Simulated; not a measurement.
**TiS: how the settings move a single-point run**

How sensitive is a single-point run of TiS to its settings? A reference run comes first, then one run with altered input.

Computed with an electronic-structure code (reference: DFT, PBEsol, all-electron PAW with datasets made for the crystal, scalar-relativistic, unless a step's input says otherwise).

**1. Starting point**

The structure is hexagonal, space group P-6m2 (No. 187). Conventional cell: a = 3.331 Å, b = 3.331 Å, c = 3.280 Å, α = 90.00°, β = 90.00°, γ = 120.00°. Around Ti (site symmetry -6m2) lie 6 S at 2.53 Å. Around S (site symmetry -6m2) lie 6 Ti at 2.53 Å.

Coordinates:

```xyz
2
Lattice="3.3312 0.0000 0.0000 -1.6656 2.8849 0.0000 0.0000 0.0000 3.2802" Properties=species:S:1:pos:R:3 pbc="T T T"
Ti    1.6656    0.9616    0.0000
S     0.0000    0.0000    1.6401
```

**2. Reference**

Input file input.yaml:

```yaml
crystal:
  lattice:
    - [3.3312492219, 0.0, 0.0]
    - [-1.6656246109, 2.8849464525, 0.0]
    - [0.0, 0.0, 3.2801577779]
  atoms:
    - { symbol: Ti, position: [0.6666666667, 0.3333333333, 0.0] }
    - { symbol: S, position: [0.0, 0.0, 0.5] }
kpoints:
  mp_grid: { grid: [13, 13, 11] }
scf:
  occupations: { method: fermi_dirac, width: 0.05 }
hamiltonian:
  xc: pbesol
  pseudopotentials: { kind: all_electron, datasets: crystal }
output:
  forces: true
  stress: true
  eigenvalues: true
  efg: { contact_densities: true }
```

The run is started by

```console
> dft run input.yaml --threads 1 --pin off --max-ram 2048MiB --backend cpu --events-out ev --progress --plain --runs-dir out
```

**3. Variant: mixing.algorithm msr1, mixing.beta 0.05, mixing.ndim 16, xc_grid 4**

input.yaml: that of step 2 with these lines changed.

```diff
@@ -12,2 +12,3 @@
   occupations: { method: fermi_dirac, width: 0.05 }
+  mixing: { algorithm: msr1, beta: 0.05, ndim: 16 }
 hamiltonian:
@@ -20 +21,3 @@
   efg: { contact_densities: true }
+basis:
+  xc_grid: 4
```

Q: Predict the outcome of this session. Wanted: for each run, ending; energy change; pressure; gap; force.

As calculated:

| run | ending | energy change | pressure (GPa) | gap (eV) | force (eV/Å) | cycles | time |
| --- | --- | --- | --- | --- | --- | --- | --- |
| reference | converged | 0 | -12.4 | 0.00 | 0.00 | 8 | 11 s |
| 1: mixing.algorithm msr1, mixing.beta 0.05, mixing.ndim 16, xc_grid 4 | converged | 0.0 meV/atom | -12.4 | 0.00 | 0.00 | 10 | 13 s |

Residual by cycle in the longest SCF loop of each run; runs are numbered as in the table. The quantity is the density residual dr2, in eV.

| cycle | reference | run 1 |
| --- | --- | --- |
| 1 | 0.693 | 0.693 |
| 2 | 0.0444 | 0.583 |
| 3 | 0.0425 | 0.00788 |
| 4 | 0.00311 | 0.00129 |
| 5 | 4.4e-5 | 0.00121 |
| 6 | 3.6e-6 | 6.6e-5 |
| 7 | 2.3e-7 | 1.3e-5 |
| 8 | 1.4e-8 | 2.2e-7 |
| 9 | - | 7.3e-8 |
| 10 | - | 9.6e-9 |

The changed input (mixing and numerical grids) leaves the energy the same to the digits printed. The structure is not at rest: the sound run finds -12 GPa, so these are no properties of the relaxed crystal. The reference leaves spin out although Ti can carry a moment, so its state need not be the lowest.

Cost: of two timed runs behind this (inputs of 2 atoms), the shorter needed 11 s of wall time and the longer 13 s, on one thread of Intel Xeon Platinum 8488C (Sapphire Rapids). The hosts were shared, so the times are rough. The program was a development build.
